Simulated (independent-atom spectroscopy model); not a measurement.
Calculated for a thin film: kinematic factor at the mean atomic weight, Rutherford cross section in the laboratory frame with L'Ecuyer screening, area = atoms × cross section. Energy loss, isotope splitting and nuclear resonances are left out, resolution is ideal, and atoms about as light as the ion give no peak. Conditions: 2.3 MeV ⁴He ions, scattering angle 160°.

Q: Which composition gives this spectrum?

```csv
energy (keV),relative intensity
1389,10.0
1559,17.9
1992,100.0
```

In this model the signal per atom, relative to the largest, is 0.0995 for the peak at 1389, 0.179 for the peak at 1559, 1.00 for the peak at 1992.

A. Ca₂AgP
B. CaAgP
C. Ca₂Ag₃P₃
D. Ca₂Ag₃P

A: B. Assignments: 1389 P, 1559 Ca, 1992 Ag. Intensity over signal per atom gives P 10.0/0.0995 ≈ 100, Ca 17.9/0.179 ≈ 100, Ag 100.0/1.00 ≈ 100, in the ratio 1 : 1 : 1.
